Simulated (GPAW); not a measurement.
CdSe:

```xyz
2
Lattice="0.0000 3.0703 3.0703 3.0703 0.0000 3.0703 3.0703 3.0703 0.0000" Properties=species:S:1:pos:R:3 pbc="T T T"
Cd    0.0000    0.0000    0.0000
Se    1.5351    1.5351    1.5351
```

Measurements of this composition are mostly on another form, of space group No. 186.

* Program: GPAW 26.7.0
* Task: relaxation of cell and atoms
* Functional: PBE
* Potentials or basis: GPAW PAW data sets (gpaw-data 1.2.1)
* Cutoff: 600 eV
* Basis: pw
* k mesh: 8 × 8 × 8
* Occupations: fermi-dirac, width 0.05 eV
* Spin: no spin polarisation

At the start: pressure 1.1 GPa; volume 28.94 Å³/atom.

**Question.** How do energy, volume and symmetry change on relaxing?

**Answer.** Over 3 steps the energy falls by 2.2 meV/atom and the volume is 29.58 Å³/atom (+2.2 %); space group F-43m (No. 216, to 0.05 Å).

The path:
```
step  energy change (eV)  largest force (eV/Å)  pressure (GPa)  volume (Å³)
   1              0.0000                0.0000            1.07        57.88
   2             -0.0015                0.0000            0.87        58.13
   3             -0.0044                0.0000            0.02        59.17
```

Final structure:
```cif
data_structure
_symmetry_space_group_name_H-M 'P 1'
_symmetry_Int_Tables_number 1
_cell_length_a 4.3739
_cell_length_b 4.3739
_cell_length_c 4.3739
_cell_angle_alpha 60.000
_cell_angle_beta 60.000
_cell_angle_gamma 60.000
_cell_volume 59.17
loop_
_atom_site_label
_atom_site_type_symbol
_atom_site_fract_x
_atom_site_fract_y
_atom_site_fract_z
_atom_site_occupancy
Cd1 Cd 0.00000 0.00000 0.00000 1
Se1 Se 0.25000 0.25000 0.25000 1
```

Caveat: the real-space grid changes only in steps as the cell moves.

The PBE cell relaxation behind this (2 atoms in its input) needed 45 s (wall time) on one thread of Arm Neoverse V1. The host was shared with other jobs, which can slow a run.
